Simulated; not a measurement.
# BeO: one run, from forces to fields

Aim: for BeO, a crystal from a database, its volume scaled a little, find gap or metal, charges, bonding, and the stress on the cell. The atoms and the cell stay fixed.

Computed, not measured: unnamed code, DFT, PBEsol, no spin polarisation, plane waves, PAW.

## 1. Geometry

The structure is hexagonal, space group P6_3mc (No. 186). The conventional cell has a = 2.731 Å, b = 2.731 Å, c = 4.431 Å, α = 90.00°, β = 90.00°, γ = 120.00°. Be (site symmetry 3m) has 4 O at 1.67 to 1.68 Å as nearest neighbours. O (site symmetry 3m) is surrounded by 4 Be at 1.67 to 1.68 Å.

In its conventional cell, by symmetry (the run takes the cell typed in the input):

```cif
data_structure
_symmetry_space_group_name_H-M 'P6_3mc'
_symmetry_Int_Tables_number 186
_cell_length_a 2.7310
_cell_length_b 2.7310
_cell_length_c 4.4307
_cell_angle_alpha 90.000
_cell_angle_beta 90.000
_cell_angle_gamma 120.000
_cell_volume 28.62
loop_
_atom_site_label
_atom_site_type_symbol
_atom_site_symmetry_multiplicity
_atom_site_Wyckoff_symbol
_atom_site_fract_x
_atom_site_fract_y
_atom_site_fract_z
_atom_site_occupancy
Be1 Be 2 b 0.33333 0.66667 0.00000 1
O1 O 2 b 0.33333 0.66667 0.37820 1
```

It is a restart: the density comes from an earlier run on this cell.

## 2. Self-consistent run

Input file input.yaml:

```yaml
crystal:
  lattice:
    - [2.73103352, 0.0, 0.0]
    - [-1.36551676, 2.36514811, 0.0]
    - [0.0, 0.0, 4.43070539]
  atoms:
    - { symbol: Be, position: [0.33333, 0.66667, 0.0] }
    - { symbol: Be, position: [0.66666, 0.33333, 0.5] }
    - { symbol: O, position: [0.33333, 0.66667, 0.3782] }
    - { symbol: O, position: [0.66666, 0.33333, 0.8782] }
  symmetry: { tolerance: 0.0003 }
kpoints:
  mp_grid: { grid: [11, 11, 6], shift: [0, 0, 0] }
  band_path:
    path:
      - [0.0, 0.0, 0.0]
      - [0.5, 0.0, 0.0]
      - [0.33333333, 0.33333333, 0.0]
      - [0.0, 0.0, 0.0]
      - [0.0, 0.0, 0.5]
      - [0.5, 0.0, 0.5]
      - [0.33333333, 0.33333333, 0.5]
      - [0.0, 0.0, 0.5]
    npoints: 7
magnetization:
  spin_polarized: false
scf:
  occupations: { method: fermi_dirac }
  lower_state_search: "off"
  max_iter: 200
hamiltonian:
  pseudopotentials: { kind: paw }
  xc: pbesol
basis:
  ecutwfc: 420
  fft_grid_basis: typed
output:
  forces: true
  stress: true
  eigenvalues: true
  bader: true
  populations: true
  elf: true
  write_potential: true
  volumetric_format: npy
  dos:
    e_range: [-12, 8]
    de: 0.05
    projected: { site_lists: { Be: [Be], O: [O] } }
checkpoint:
  read: saved_state
```

The log of the run, shortened:

```text
Warning: the atoms were moved onto the symmetric positions of the space group found under crystal.symmetry.tolerance 3.0e-4 (fractional; no operation is sought that the atoms, as they stand in a round, miss by more than twice it, and no atom is moved by as much as it), and the run uses [...]
Warning: checkpoint.read: basis.xc_grid differs: saved 1, current 2 (points along each axis for each point of the dense box; where the key is left out runs that use forces, runs that use the stress, dielectric runs by a finite field, finite-displacement phonons, runs of [...]
Warning: RAYON_NUM_THREADS=1 ignored (pool sized by the plan → 1); use --threads N
[...]
Pseudopotentials: kind: paw
Pseudopotential: Be, paw, valence charge 2, recommended cutoff 420 eV (normal), Be.paw
Pseudopotential: O, paw, valence charge 6, recommended cutoff 420 eV (normal), O.paw
Functional definition: PBEsol
[...]
Crystal: 4 atoms, lattice volume = 28.619 Å³
Basis set: ecut = 420 eV, 573 PW (Γ), exchange–correlation on 40×40×60 points (8 copies of the dense FFT grid, shifted against one another)
Bands: 12, of which v1, the nominal top of the filled ones, is band 8 counted from 1 (7 counted from 0)
Symmetry: 12 space group operations
Space group: P63mc (ITA 186), of the structure as read, at distance tolerance 9.2e-4 Å
k-points: 64 of 726 (time reversal used)
[...]
SCF iter   1: F=—  HF=-1308.494854 eV  |F-HF|=—  |Δ(HF+E_count)|=         —  Δρ=4.86e-4  dr2=9.00e-6  ethr=8.31e-8  ⟨swp⟩=2.9  Hψ=6877  notcnv=0
[...]
SCF iter   6: F=-1308.495184 eV  HF=-1308.495184 eV  |F-HF|=1.59e-12  |Δ(HF+E_count)|=  4.84e-11  Δρ=6.54e-8  dr2=2.18e-13  ethr=1.00e-12  ⟨swp⟩=4.0  Hψ=3123  notcnv=0
[...]
NSCF: frozen V_eff on 50 k-points
SCF converged after 6 iterations
Free energy (F): -1308.495184 eV
[...]
E sigma→0 (E₀):  -1308.495184 eV
Fermi energy:    9.108268 eV
[...]
--- Forces (eV/Å), atoms counted from 1 ---
  atom   1  Be     0.00000000     0.00000000     0.01020700
  atom   2  Be     0.00000000    -0.00000000     0.01020700
  atom   3  O     -0.00000000    -0.00000000    -0.01019283
  atom   4  O      0.00000000     0.00000000    -0.01019283
[...]
--- Stress (GPa, compression-positive) ---
       -8.406965       0.000000      -0.000000
        0.000000      -8.406965       0.000000
       -0.000000       0.000000      -8.158789
  P = ⅓ Tr σ = -8.3242 GPa (-83.242 kbar)
--- Band table (eV; the first three rows and the last of 64) ---
  k-point 0: bands = ["-12.9821", "-11.2358", "-0.6708", "4.4506", "4.4506", "5.3950", "5.3950", "5.4458", "12.5253", "16.5458", "19.3609", "19.3609"]
[...]
--- Löwdin populations: 4 sites ---
  site symbol       q [e]
     0     Be      0.4550
     1     Be      0.4550
     2      O      7.3211
     3      O      7.3211
  spilling = 0.027992 (of n_electrons = 16.000000)
--- Bader charges: 4 sites ---
  site symbol  charge [e]  shift [e]
     0     Be      1.7310     0.0003
     1     Be      1.7310     0.0003
     2      O     -1.7310     0.0003
     3      O     -1.7310     0.0003
  estimated error of the sums over rays = 3.5e-4 e
```

Run time: 34 s. Hardware: 1 thread, shared host; peak memory 0.38 GiB.

## 3. How far from equilibrium

The largest force is 0.010 eV/Å.

Principal stresses (compression positive): -8.41, -8.41, -8.16 GPa; their mean, the pressure, is -8.32 GPa.

## 4. Bands along the path

From bands.tsv, levels at the corners of the path, in eV from the valence-band top on the path:

```
point  band 6  band 7  band 8  band 9  band 10  band 11
    Γ   -0.05   -0.05    0.00    7.08    11.10    13.91
    M   -2.59   -1.92   -0.92    9.44     9.83    12.84
    K   -2.82   -2.37   -2.37    8.85    12.38    13.97
    Γ   -0.05   -0.05    0.00    7.08    11.10    13.91
    A   -0.54   -0.54   -0.54    9.35     9.35    14.12
    L   -1.83   -1.68   -1.68    8.67     8.67    14.14
    H   -4.32   -1.24   -1.24   11.24    11.24    11.64
    A   -0.54   -0.54   -0.54    9.35     9.35    14.12
```

The same bands between the corners:

```
distance (1/Å)  band 8  band 9
          0.00    0.00    7.08
          0.38   -0.18    7.84
          0.76   -0.57    8.99
          1.14   -0.88    9.41
          1.44   -0.99    9.45
          1.66   -1.47    9.36
          1.88   -1.98    9.04
          2.10   -2.37    8.85
          2.53   -1.46    9.74
          2.97   -0.54    8.91
          3.41   -0.06    7.37
          3.73   -0.06    7.15
          3.93   -0.16    7.68
          4.14   -0.33    8.48
          4.34   -0.54    9.35
          4.72   -0.81    9.56
          5.10   -1.37    9.31
          5.48   -1.71    8.76
          5.78   -1.56    8.76
          6.00   -1.37    9.43
          6.21   -1.27   10.41
          6.43   -1.24   11.24
          6.87   -1.37   10.04
          7.31   -1.28    9.70
          7.75   -0.64    9.46
```

## 5. Total and projected density of states

Counts of states in windows (eV from the Fermi level; tetrahedra), total and projected:

```
from    to  total  Be s   O p
-8.0  -7.0   1.54  0.11  1.34
-7.0  -6.0   2.15  0.08  1.97
-6.0  -5.0   3.03  0.04  2.85
-5.0  -4.0   2.70  0.01  2.60
-4.0  -3.0   0.19  0.00  0.19
-3.0  -2.0   0.00  0.00  0.00
-2.0  -1.0   0.00  0.00  0.00
-1.0   0.0   0.00  0.00  0.00
 0.0   1.0   0.00  0.00  0.00
 1.0   2.0   0.00  0.00  0.00
 2.0   3.0   0.00  0.00  0.00
 3.0   4.0   0.02  0.01  0.00
 4.0   5.0   0.19  0.10  0.02
 5.0   6.0   1.69  0.40  0.09
 6.0   7.0   1.30  0.23  0.07
 7.0   8.0   0.68  0.13  0.04
```

## 6. Charges

By element, from the tables in the log (a charge is positive for electrons lost):

```
element  atoms  Bader charge (e)  Bader volume (Å³)  Löwdin charge (e)
     Be      2             +1.73                1.5              +1.54
      O      2             -1.73               12.8              -1.32
```

Löwdin charges rest on a small set of atomic orbitals that misses 2.8 % of the electrons, so they need not add up to the cell's charge and can differ from Bader's even in sign.

## 7. Fields in real space

Maps in the plane spanned by b and c at height 0.667 along a (axes of the input's cell), one cell: b runs left to right (8 points from zero), c bottom to top (13 points), 90° apart. These are the smooth PAW fields, not the true ones near the nuclei.

Valence density. Ten steps from '0' (0.09 e/Å³) to '9' (7.00 e/Å³), finer at the low end (step k begins (100^(k/10) - 1)/99 of the way up):
```
47998522
47998521
25786310
13554200
12332100
22001222
33102344
43112445
32111344
21000122
11111111
13443211
35776421
```

ELF. Ten even steps from '0' (0.00) to '9' (0.86):
```
89659931
79649831
59999710
26998300
11342111
41000355
74001788
85003788
63102577
31000255
10110012
25675310
69999821
```

Atoms within 0.2 Å of the plane, in fractions of b and c: Be at (0.33, 0.50), O at (0.33, 0.88).

Scans along the contacts give these minima of the density:

```
contact  length (Å)  minimum at (fraction)  density (e/Å³)  ELF
 Be1–O4       1.667       no inner minimum               –    –
```

```
fraction  Be1–O4
     0.2   0.184
     0.3   0.335
     0.4   0.539
     0.5   0.895
     0.6    1.63
     0.7    3.25
     0.8    5.51
```

(Smooth valence density in e/Å³ at fractions of each contact.)

## 8. Outcome

| quantity | value |
| --- | --- |
| largest force | 0.010 eV/Å on Be |
| pressure | -8.3 GPa |
| formation energy (elements from separate runs) | -2.81 eV/atom |
| gap (mesh and path) | 7.08 eV, direct |
| Bader charges | Be +1.73, O -1.73 e |

In words: It is gapped: 7.08 eV, direct at the points sampled. Expect the measured gap to be larger, as is usual for a semilocal functional. The atoms are nearly at rest. Against the elements' reference phases (Be hcp, O2 molecule; separate runs with the same functional) the formation energy is -2.81 eV per atom, which says nothing yet of rival compounds. The pressure of -8.3 GPa says the cell is too large.
